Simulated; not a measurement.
# SiS₂: gradients before and after relaxing the atoms

Start: a COD entry, taken as it stands.

Space group I-42d (No. 122); a = 5.4200, c = 8.7180 Å.

```
site  Wyckoff  site symmetry       x       y       z
  Si       4a           -4..  0.0000  0.0000  0.0000
   S       8d            .2.  0.2272  0.2500  0.1250
```

One atom of each set is listed; the run and its k-mesh use a cell of 6 atoms with edges of 5.80, 5.80, 5.80 Å.

Method: Kohn–Sham DFT, PBE, plane waves and PAW, scalar-relativistic, 420 eV cutoff, Γ-centred 9×9×9 k-points, Fermi–Dirac smearing 0.01 eV.

The largest force at the start is 0.23 eV/Å. Relaxing the ions at fixed cell moves them by 0.019 Å at most (atom 6, S) and 0.015 Å rms.

```csv
site,moved (Å),first shell before,first shell after,V_zz before (10²¹ V/m²),η before
Si,0.000,4 S at 2.13 Å,4 S at 2.14 Å,0.68,0.00
S,0.019,"2 Si at 2.13 Å, angle 109°","2 Si at 2.14 Å, angle 109°",-13.58,0.83
```

(1) How do the gradients change?

## Answers

(1) 

```
site  V_zz after  η after  change of V_zz
  Si        0.72     0.00           +0.04
   S      -13.91     0.79           -0.33
```

The largest change of V_zz is on S, from -13.58 to -13.91. In per cent, |V_zz| changes by +6 on Si, +2 on S (all sites that start above 0.5).

Cost: of two timed runs behind this (inputs of 6 atoms), the shorter took 30 s of wall time and the longer 66 s, on one thread of Arm Neoverse V1. Launch command: `dft run input.yaml --threads 1 --pin off --max-ram 3072MiB --backend cpu --events-out ev --progress --plain --runs-dir out`. The hosts were shared, and the program was a development build.
